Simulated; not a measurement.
# Convergence of InRh

```
In Rh
1.0
     3.19600    0.00000    0.00000
     0.00000    3.19600    0.00000
     0.00000    0.00000    3.19600
In Rh
1 1
Direct
  0.50000 0.50000 0.50000
  0.00000 0.00000 0.00000
```

Atom numbers follow the list: In1, Rh2.

The cell comes from COD entry 1539275, which wasn't checked; take it as a given geometry.

No spin–orbit coupling, which matters for the heavy atoms here.

Method: DFT, PBE, all-electron LAPW, scalar-relativistic.

Settings: a Γ-centred 10×10×10 k mesh, Fermi–Dirac smearing of 0.03 eV, basis error target 1 meV/atom, no spin polarisation. One setting is then changed at a time.

| LAPW cutoff (eV) | free energy less the base's (meV/atom) | P (GPa) |
| --- | --- | --- |
| 263 (base) | 0.0 | 6.40 |
| 120 | 76.4 | ? |
| 150 | ? | 6.61 |
| 180 | 4.9 | 6.45 |
| 260 | 0.0 | 6.40 |

Question: Give the missing entry: row "120", column "P (GPa)".

Answer: 7.36.

Question: Fill in "free energy less the base's (meV/atom)" for the row "150".

Answer: 18.8.

Time and hardware: 5 timed runs behind this (inputs of 2 atoms) took 6.4 to 41 s of wall time each (median 6.9 s), on one thread of Intel Xeon 6975P-C (Granite Rapids), where recorded. Some hosts were shared, so the times are rough. The program was a development build.
